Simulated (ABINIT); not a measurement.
# YN (F-43m) in ABINIT: settings compared

Aim: see how the results for YN move with the level of theory and the settings. Levels: LDA, PBEsol, r2SCAN. Tasks: equation of state.

Program: ABINIT 10.8.3 (patched build). These are calculated values, not measurements. Logs are shortened: lines on timing, memory, paths and dates and some standing lists are left out, and cuts for length are marked. The log counts tension as positive stress, the text compression.

## (1) The crystal as given

It takes space group F-43m (No. 216, cubic). The conventional cell has a = 5.296 Å, b = 5.296 Å, c = 5.296 Å, α = 90.00°, β = 90.00°, γ = 90.00°. Y (site symmetry -43m) has 4 N at 2.29 Å as nearest neighbours. N (site symmetry -43m) has 4 Y at 2.29 Å as nearest neighbours.

The cell comes from a database or a generator and needn't be the stable form of this composition.

## (2) Equation of state, LDA

The input, run.abi:

```
ndtset 7
getwfk -1
scalecart1 3*0.9795861087
scalecart2 3*0.9864848297
scalecart3 3*0.9932883884
scalecart4 3*1.0000000000
scalecart5 3*1.0066227096
scalecart6 3*1.0131594038
scalecart7 3*1.0196128224

pp_dirpath "./"
pseudos "Y.LDA_PW-JTH.xml, N.LDA_PW-JTH.xml"

acell 3.7448276137 3.7448276137 3.7448276137 Angstrom
rprim
     0.0000000000     0.7071067812     0.7071067812
     0.7071067812     0.0000000000     0.7071067812
     0.7071067812     0.7071067812     0.0000000000
ntypat 2
znucl 39 7
natom 2
typat 1 2
xred
     0.0000000000     0.0000000000     0.0000000000
     0.2500000000     0.2500000000     0.2500000000

ecut 26.0
pawecutdg 48.0

kptopt 1
ngkpt 9 9 9
nshiftk 1
shiftk 0.0 0.0 0.0

ixc 7

nband 12
occopt 3
tsmear 0.05 eV

nstep 100
tolvrs 1.0e-9

iomode 3
prtwf 1
prtden 0
prteig 0
prtebands 0
enunit 1
```

Potentials or basis: JTH PAW LDA v2.0.

Launch:

```
abinit run.abi > log 2>&1
```

run.abo:

```text
.Version 10.8.3 of ABINIT
 DATASET    1 : space group F-4 3 m (#216); Bravais cF (face-center cubic)
================================================================================
 Values of the parameters that define the memory need for DATASET  1.
     intxc =       0    ionmov =       0      iscf =      17    lmnmax =      18
     lnmax =       6     mgfft =      32  mpssoang =       3    mqgrid =    3001
     natom =       2  nloc_mem =       2    nspden =       1   nspinor =       1
    nsppol =       1      nsym =      24    n1xccc =       1    ntypat =       2
    occopt =       3   xclevel =       1
       mpw =        1516          nfft =       32768          nkpt =          35
 PAW method is used; the additional fine FFT grid is defined by:
   mgfftf=        45    nfftf =     91125
================================================================================
================================================================================
[... 71 lines left out ...]
 DATASET    7 : space group F-4 3 m (#216); Bravais cF (face-center cubic)
================================================================================
 Values of the parameters that define the memory need for DATASET  7.
     intxc =       0    ionmov =       0      iscf =      17    lmnmax =      18
     lnmax =       6     mgfft =      36  mpssoang =       3    mqgrid =    3001
     natom =       2  nloc_mem =       2    nspden =       1   nspinor =       1
    nsppol =       1      nsym =      24    n1xccc =       1    ntypat =       2
    occopt =       3   xclevel =       1
       mpw =        1705          nfft =       46656          nkpt =          35
 PAW method is used; the additional fine FFT grid is defined by:
   mgfftf=        48    nfftf =    110592
================================================================================
================================================================================

--------------------------------------------------------------------------------
------------- Echo of variables that govern the present computation ------------
--------------------------------------------------------------------------------
 -outvars: echo values of preprocessed input variables --------
            acell      7.0766985786E+00  7.0766985786E+00  7.0766985786E+00 Bohr
              amu      8.89058500E+01  1.40067400E+01
             ecut      2.60000000E+01 Hartree
           enunit           1
           getwfk          -1
              ixc           7
           jdtset        1    2    3    4    5    6    7
         kptrlatt        9    0    0      0    9    0      0    0    9
          kptrlen1     6.23901206E+01
          kptrlen2     6.28295021E+01
          kptrlen3     6.32628227E+01
          kptrlen4     6.36902872E+01
          kptrlen5     6.41120895E+01
          kptrlen6     6.45284134E+01
          kptrlen7     6.49394335E+01
            natom           2
            nband          12
           ndtset           7
            ngfft1         32      32      32
            ngfft2         36      36      36
            ngfft3         36      36      36
            ngfft4         36      36      36
            ngfft5         36      36      36
            ngfft6         36      36      36
            ngfft7         36      36      36
          ngfftdg1         45      45      45
          ngfftdg2         45      45      45
          ngfftdg3         45      45      45
          ngfftdg4         48      48      48
          ngfftdg5         48      48      48
          ngfftdg6         48      48      48
          ngfftdg7         48      48      48
             nkpt          35
            nstep         100
             nsym          24
           ntypat           2
           occopt           3
        pawecutdg      4.80000000E+01 Hartree
           prtden           0
        prtebands           0
           prteig           0
            rprim1     0.0000000000E+00  6.9267198023E-01  6.9267198023E-01
                       6.9267198023E-01  0.0000000000E+00  6.9267198023E-01
                       6.9267198023E-01  6.9267198023E-01  0.0000000000E+00
            rprim2     0.0000000000E+00  6.9755011263E-01  6.9755011263E-01
                       6.9755011263E-01  0.0000000000E+00  6.9755011263E-01
                       6.9755011263E-01  6.9755011263E-01  0.0000000000E+00
            rprim3     0.0000000000E+00  7.0236095512E-01  7.0236095512E-01
                       7.0236095512E-01  0.0000000000E+00  7.0236095512E-01
                       7.0236095512E-01  7.0236095512E-01  0.0000000000E+00
            rprim4     0.0000000000E+00  7.0710678120E-01  7.0710678120E-01
                       7.0710678120E-01  0.0000000000E+00  7.0710678120E-01
                       7.0710678120E-01  7.0710678120E-01  0.0000000000E+00
            rprim5     0.0000000000E+00  7.1178974407E-01  7.1178974407E-01
                       7.1178974407E-01  0.0000000000E+00  7.1178974407E-01
                       7.1178974407E-01  7.1178974407E-01  0.0000000000E+00
            rprim6     0.0000000000E+00  7.1641188486E-01  7.1641188486E-01
                       7.1641188486E-01  0.0000000000E+00  7.1641188486E-01
                       7.1641188486E-01  7.1641188486E-01  0.0000000000E+00
            rprim7     0.0000000000E+00  7.2097514092E-01  7.2097514092E-01
                       7.2097514092E-01  0.0000000000E+00  7.2097514092E-01
                       7.2097514092E-01  7.2097514092E-01  0.0000000000E+00
          spgroup         216
           tolvrs      1.00000000E-09
           tsmear      1.83746611E-03 Hartree
            typat      1  2
           useylm           1
           xangst1     0.0000000000E+00  0.0000000000E+00  0.0000000000E+00
                       1.2969685794E+00  1.2969685794E+00  1.2969685794E+00
           xangst2     0.0000000000E+00  0.0000000000E+00  0.0000000000E+00
                       1.3061024619E+00  1.3061024619E+00  1.3061024619E+00
           xangst3     0.0000000000E+00  0.0000000000E+00  0.0000000000E+00
                       1.3151103498E+00  1.3151103498E+00  1.3151103498E+00
           xangst4     0.0000000000E+00  0.0000000000E+00  0.0000000000E+00
                       1.3239965000E+00  1.3239965000E+00  1.3239965000E+00
           xangst5     0.0000000000E+00  0.0000000000E+00  0.0000000000E+00
                       1.3327649444E+00  1.3327649444E+00  1.3327649444E+00
           xangst6     0.0000000000E+00  0.0000000000E+00  0.0000000000E+00
                       1.3414195046E+00  1.3414195046E+00  1.3414195046E+00
           xangst7     0.0000000000E+00  0.0000000000E+00  0.0000000000E+00
                       1.3499638082E+00  1.3499638082E+00  1.3499638082E+00
            xcart1     0.0000000000E+00  0.0000000000E+00  0.0000000000E+00
                       2.4509154090E+00  2.4509154090E+00  2.4509154090E+00
            xcart2     0.0000000000E+00  0.0000000000E+00  0.0000000000E+00
                       2.4681759453E+00  2.4681759453E+00  2.4681759453E+00
            xcart3     0.0000000000E+00  0.0000000000E+00  0.0000000000E+00
                       2.4851983864E+00  2.4851983864E+00  2.4851983864E+00
            xcart4     0.0000000000E+00  0.0000000000E+00  0.0000000000E+00
                       2.5019907767E+00  2.5019907767E+00  2.5019907767E+00
            xcart5     0.0000000000E+00  0.0000000000E+00  0.0000000000E+00
                       2.5185607351E+00  2.5185607351E+00  2.5185607351E+00
            xcart6     0.0000000000E+00  0.0000000000E+00  0.0000000000E+00
                       2.5349154837E+00  2.5349154837E+00  2.5349154837E+00
            xcart7     0.0000000000E+00  0.0000000000E+00  0.0000000000E+00
                       2.5510618775E+00  2.5510618775E+00  2.5510618775E+00
             xred      0.0000000000E+00  0.0000000000E+00  0.0000000000E+00
                       2.5000000000E-01  2.5000000000E-01  2.5000000000E-01
            znucl       39.00000    7.00000

================================================================================

 chkinp: Checking input parameters for consistency, jdtset=   1.

 chkinp: Checking input parameters for consistency, jdtset=   2.
[... 40 lines left out ...]
 getcut: wavevector=  0.0000  0.0000  0.0000  ngfft=  45  45  45
         ecut(hartree)=     48.000   => boxcut(ratio)=   2.03514

--- Pseudopotential description ------------------------------------------------
- pspini: atom type   1  psp file is ./Y.LDA_PW-JTH.xml
 Pseudopotential format is: paw10
 basis_size (lnmax)=  6 (lmn_size= 18), orbitals=   0   0   1   1   2   2
 Spheres core radius: rc_sph= 2.22006614
 Shapefunction is BESSEL type: shapef(r,l)=aa(1,l)*jl(q(1,l)*r)+aa(2,l)*jl(q(2,l)*r)
 Radius for shape functions =  1.86063522
 Compensation charge density is not taken into account in XC energy/potential

- pspini: atom type   2  psp file is ./N.LDA_PW-JTH.xml
 Pseudopotential format is: paw10
 basis_size (lnmax)=  4 (lmn_size=  8), orbitals=   0   0   1   1
 Spheres core radius: rc_sph= 1.20497474
 Shapefunction is SIN type: shapef(r)=[sin(pi*r/rshp)/(pi*r/rshp)]**2
 Radius for shape functions =  1.00243812
 Compensation charge density is not taken into account in XC energy/potential

   2.88181009E+02                                ecore*ucvol(ha*bohr**3)
--------------------------------------------------------------------------------

================================================================================

--- !BeginCycle
iteration_state: {dtset: 1, }
solver: {iscf: 17, nstep: 100, nline: 4, wfoptalg: 10, }
tolerances: {tolvrs: 1.00E-09, }
...
[... 1239 lines left out ...]
-Cartesian components of stress tensor (GPa)         [Pressure= -1.2242E+01 GPa]
- sigma(1 1)=  1.22416591E+01  sigma(3 2)=  0.00000000E+00
- sigma(2 2)=  1.22416591E+01  sigma(3 1)=  0.00000000E+00
- sigma(3 3)=  1.22416591E+01  sigma(2 1)=  0.00000000E+00

== END DATASET(S) ==============================================================
================================================================================

 -outvars: echo values of variables after computation  --------
            acell      7.0766985786E+00  7.0766985786E+00  7.0766985786E+00 Bohr
           etotal1    -4.9009663891E+01
           etotal2    -4.9009405469E+01
           etotal3    -4.9008737533E+01
           etotal4    -4.9007698023E+01
           etotal5    -4.9006326262E+01
           etotal6    -4.9004653268E+01
           etotal7    -4.9002710030E+01
            fcart1    -5.3643963825E-32  1.6093189147E-31 -2.6821981912E-31
                       5.3643963825E-32 -1.6093189147E-31  2.6821981912E-31
            fcart2     1.5980645681E-31 -3.7288173257E-31 -5.3268818938E-32
                      -1.5980645681E-31  3.7288173257E-31  5.3268818938E-32
            fcart3     1.7446680762E-47  4.2323162048E-31 -1.7446680762E-47
                      -1.7446680762E-47 -4.2323162048E-31  1.7446680762E-47
            fcart4    -2.6274440889E-31  8.9333099023E-31 -1.5764664534E-31
                       2.6274440889E-31 -8.9333099023E-31  1.5764664534E-31
            fcart5    -3.1321893264E-31  1.1484694197E-30 -3.1321893264E-31
                       3.1321893264E-31 -1.1484694197E-30  3.1321893264E-31
[... 38 lines left out ...]
                       0.0000000000E+00  0.0000000000E+00  0.0000000000E+00
           xangst1     0.0000000000E+00  0.0000000000E+00  0.0000000000E+00
                       1.2969685794E+00  1.2969685794E+00  1.2969685794E+00
           xangst2     0.0000000000E+00  0.0000000000E+00  0.0000000000E+00
                       1.3061024619E+00  1.3061024619E+00  1.3061024619E+00
           xangst3     0.0000000000E+00  0.0000000000E+00  0.0000000000E+00
                       1.3151103498E+00  1.3151103498E+00  1.3151103498E+00
           xangst4     0.0000000000E+00  0.0000000000E+00  0.0000000000E+00
                       1.3239965000E+00  1.3239965000E+00  1.3239965000E+00
           xangst5     0.0000000000E+00  0.0000000000E+00  0.0000000000E+00
                       1.3327649444E+00  1.3327649444E+00  1.3327649444E+00
           xangst6     0.0000000000E+00  0.0000000000E+00  0.0000000000E+00
                       1.3414195046E+00  1.3414195046E+00  1.3414195046E+00
           xangst7     0.0000000000E+00  0.0000000000E+00  0.0000000000E+00
                       1.3499638082E+00  1.3499638082E+00  1.3499638082E+00
             xred      0.0000000000E+00  0.0000000000E+00  0.0000000000E+00
                       2.5000000000E-01  2.5000000000E-01  2.5000000000E-01
 Calculation completed.
```

It took 5.6 min on 1 thread of Intel Xeon at 2.50GHz (Skylake/Cascade Lake), shared host; peak memory 0.15 GiB.

Results:

* Equilibrium volume: 17.42 Å³/atom (rough: see the caveat)
* Bulk modulus: 127 GPa (rough)

Energy against volume, from the lowest point:
| volume (Å³/atom) | energy (meV/atom) |
| --- | --- |
| 17.453 | 0.00 |
| 17.825 | 3.52 |
| 18.196 | 12.60 |
| 18.567 | 26.75 |
| 18.939 | 45.41 |
| 19.310 | 68.17 |
| 19.681 | 94.61 |

Caveat: pressures at fixed basis lie under the slope of the energies; the minimum lies near or beyond the end of the volumes run.

## (3) Equation of state, PBEsol

run.abi: that of step 2 with these lines changed.

```diff
@@ -11,3 +11,3 @@
 pp_dirpath "./"
-pseudos "Y.LDA_PW-JTH.xml, N.LDA_PW-JTH.xml"
+pseudos "Y.GGA_PBE-JTH.xml, N.GGA_PBE-JTH.xml"
 
@@ -28,2 +28,3 @@
 pawecutdg 48.0
+pawxcdev 0
 
@@ -34,3 +35,3 @@
 
-ixc 7
+ixc -116133
```

Potentials or basis: JTH PAW PBE v2.0.

Launch:

```
abinit run.abi > log 2>&1
```

Run time: 7.7 min. Hardware: 1 thread of Intel Xeon at 2.50GHz (Skylake/Cascade Lake), shared host; peak memory 0.17 GiB.

It converged, with:

```
Equilibrium volume                      : 17.84 Å³/atom
Bulk modulus                            : 119 GPa
Pressure derivative of the bulk modulus : 3.9
```

Energy against volume, from the lowest point:
```csv
volume (Å³/atom),energy (meV/atom)
17.453,3.23
17.825,0.00
18.196,2.48
18.567,10.30
18.939,22.78
19.310,39.52
19.681,60.14
```

Caveat: pressures at fixed basis lie under the slope of the energies; the PAW data sets were made with another functional, which shifts forces and pressure a little.

[end of part 1 of 2]
